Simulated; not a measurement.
# SiTe2: equation of state with r2SCAN

SiTe2:

```
Te Si
1.0
     3.80047    0.00000    0.00000
    -1.90024    3.29130    0.00000
     0.00000    0.00000    7.07909
Te Si
2 1
Direct
  0.66667 0.33333 0.22659
  0.33333 0.66667 0.77341
  0.00000 0.00000 0.00000
```

The cell comes from a database or a generator and needn't be the stable form of this composition.

```yaml
Program: an electronic-structure code
Task: equation of state
Functional: r2SCAN
Potentials_or_basis: built-in PAW
Cutoff: 500 eV
Density_cutoff: 2000 eV
k_mesh: 8 × 8 × 4
Occupations: fermi-dirac, width 0.05 eV
Spin: no spin polarisation
```

| Property | Result |
| --- | --- |
| Equilibrium volume | 29.51 Å³/atom |
| Bulk modulus at fixed shape and positions | 56 GPa |
| Pressure derivative of the bulk modulus | 4.6 |

Energy against volume, from the lowest point:
```
volume (Å³/atom)  energy (meV/atom)
          27.745              20.59
          28.336               8.76
          28.926               2.08
          29.516               0.00
          30.107               2.04
          30.697               7.77
          31.287              16.79
```

All runs of the series together: 31 s on 2 threads of AMD EPYC 7R43 64-Core Processor (Zen 3), on a shared host.

Caveat: the cell was scaled at fixed shape and fractional positions, which overstates the stiffness of a crystal with free parameters, most of all of layers and chains; the PAW data sets were made with another functional, which shifts forces and pressure a little. Spin-orbit coupling is left out, which matters for the levels of Te.
